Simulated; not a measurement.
## Solid CH4: from lattice energy to sublimation

These are results of DFT PBE+D3(BJ), scalar-relativistic, plane waves, PAW, not measurements.

Cutoff 420 eV; k points 6×6×6 on the computed 5-atom cell (Γ-centred); Gaussian smearing, width 0.02 eV; no spin polarisation.

```
H C
1.0
    -2.31025    2.31025    2.31025
     2.31025   -2.31025    2.31025
     2.31025    2.31025   -2.31025
H C
4 1
Direct
  0.00000 0.00000 0.72634
  0.72634 0.00000 0.00000
  0.00000 0.72634 0.00000
  0.27366 0.27366 0.27366
  0.00000 0.00000 0.00000
```

The relaxed cell holds 1 CH4 at 49.3 Å³ each. Per molecule the crystal lies 0.1410 eV below the molecule frozen in its crystal shape, and that shape lies 0.0000 eV above the relaxed free molecule.

Put the lattice energy together, estimate the enthalpy of sublimation and the cohesive energy density, and say what binds the crystal.

E_latt = −0.1410 + 0.0000 = -0.1410 eV = -13.6 kJ/mol: the molecule pays 0.0 % of its binding as strain. For rigid molecules with classical lattice modes the gas has 3 RT of translation and rotation plus RT of pV, the crystal 6 RT in its lattice modes, so ΔH_sub ≈ −E_latt − 2RT = 13.6 − 5.0 = 8.6 kJ/mol at 298 K (a solid that melts lower is measured colder, with a smaller RT term). The cohesive energy density is −E_latt per molar volume, 13.6 kJ/mol / 29.7 cm³/mol = 458 MPa, and its root, 21 MPa^½, is the solid's counterpart of a solubility parameter (the liquid's is smaller). The D3 term adds -0.132 eV between molecules, 93 % of the binding at this geometry: the functional alone binds little or not at all here. The share depends on the functional that the correction is paired with. The Kohn–Sham gap is 8.81 eV in the free molecule, 8.81 eV in the molecule frozen in its crystal shape and 7.82 eV on the crystal's mesh. From the frozen molecule to the crystal it shows a narrowing, by band width and the neighbours' field; the polarisation that lowers true ionisation gaps in solids isn't in these levels.

Quantum lattice modes, thermal expansion and changes of the internal vibrations are left out, each worth up to a few kJ/mol.

Cost: 3 runs of about 0.2 core-minutes in all, on Arm Neoverse V1 (shared hosts).